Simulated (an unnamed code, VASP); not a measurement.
# Two plane-wave programs on YN

The input INCAR:

```
SYSTEM = YN
PREC = Accurate ; ENCUT = 520
EDIFF = 1E-6 ; ISMEAR = 0
SIGMA = 0.03 ; LREAL = .FALSE.
LASPH = .TRUE. ; NELM = 100
ALGO = Fast ; ISIF = 2
LWAVE = .FALSE. ; LCHARG = .FALSE.
GGA = PE ; NBANDS = 15
```

File KPOINTS:

```
regular mesh
0
G
  12 12 12
  0 0 0
```

The input POSCAR:

```
YN
1.0
    0.0640106250      2.4385000000      2.4385000000
    2.5025106250      0.0000000000      2.5025106250
    2.4385000000      2.4385000000      0.0640106250
Y N
1 1
Direct
    0.0000000000      0.0000000000      0.0000000000
    0.5000000000      0.5000000000      0.5000000000
```

Input for the unnamed code:

```yaml
crystal:
  lattice:
    - [0.064010625, 2.4385, 2.4385]
    - [2.502510625, 0.0, 2.502510625]
    - [2.4385, 2.4385, 0.064010625]
  atoms:
    - { symbol: "Y", position: [0.0, 0.0, 0.0] }
    - { symbol: "N", position: [0.5, 0.5, 0.5] }
basis:
  ecutwfc: 420
kpoints:
  mp_grid: { grid: [12, 12, 12] }
hamiltonian:
  xc: pbe
scf:
  occupations: { method: gaussian, width: 0.03 }
output:
  forces: true
  stress: true
  eigenvalues: true
```

Change from the starting cell: strain +0.0525 x Voigt [0, 0, 0, 0, 1, 0], atoms carried along.

Alike in both runs: task single point; functional PBE; k mesh 12 × 12 × 12; occupations gaussian, width 0.03 eV; no spin polarisation.

|  | VASP | unnamed code |
| --- | --- | --- |
| version | VASP 6.6.1 | unnamed code |
| potentials or method | VASP PAW PBE potentials, release 64 (Y_sv, N) | scalar-relativistic, plane waves, PAW |
| plane-wave cutoff (eV) | 520 | 420 |
| valence electrons in the cell | 16 | 16 |

```csv
,VASP,unnamed code,unnamed code less VASP
gap on the k mesh at the Fermi level (eV),0.04,0.04,+0.004
least direct gap on the mesh (eV),0.39,0.39,+0.004
pressure (GPa),2.8,3.0,+0.16
largest component of the traceless stress (GPa),6.58,6.58,+0.001
```

With one functional, cell and mesh, what is left measures potentials, basis and numerics.

A k mesh can miss the band edges.
